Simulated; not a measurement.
Runs of the program on MgF2. It takes space group Amm2 (No. 38, orthorhombic). Conventional cell: a = 3.245 Å, b = 2.831 Å, c = 6.991 Å, α = 90.00°, β = 90.00°, γ = 90.00°. Mg (site symmetry mm2) is surrounded by 7 F at 2.01 to 2.18 Å. Around F (site symmetry mm2) lie 3 Mg at 2.01 to 2.05 Å. F (site symmetry mm2) is surrounded by 4 Mg at 2.18 Å and 2 F at 2.45 Å. The cell comes from a database or a generator and needn't be the stable form of this composition.

| screening (1/Å) | share of exact exchange | gap on the mesh (eV) | pressure (GPa) | largest force (eV/Å) |
| --- | --- | --- | --- | --- |
| 0.3 | 0.25 | 7.67 | (c) | 0.05 |
| 0.6 | 0.25 | 6.97 | -3.3 | 0.04 |
| 0.2 | 0.05 | 6.12 | (a) | 0.03 |
| 0.1 | 0.25 | 8.33 | -3.8 | 0.05 |
| 0.2 | 0.1 | 6.58 | -1.4 | (b) |

Alike in all rows: task single point; level HSE06 form with a typed share of exact exchange; potentials or basis built-in PAW; no spin polarisation; cell as given; k mesh 4 × 5 × 5; cutoff (eV) 420; smearing fermi-dirac 0.05 eV; the mesh is coarse, so values aren't converged.

**Question.** Fill in the values left out.

**Answer.** (a) -0.6; (b) 0.02; (c) -3.7.

Caveats: all runs use coarse meshes; odd divisions of the mesh miss points on the zone boundary, where band edges often lie, so the gap on the mesh can be too wide; the PAW data sets come from PBE, with cores solved anew for the run's functional, which leaves a small shift of forces and pressure; the thresholds are loose for stress.

A k mesh can miss the band edges.

Cost: 5 timed runs behind this (inputs of 3 atoms) needed 10 to 13 s of wall time each (median 12 s), on 2 threads of Arm Neoverse V2. Launch command: `dft run input.yaml --threads 2 --pin off --max-ram 5632MiB --backend cpu --events-out ev --progress --plain --runs-dir out`. The hosts were shared with other jobs. The program was a development build.
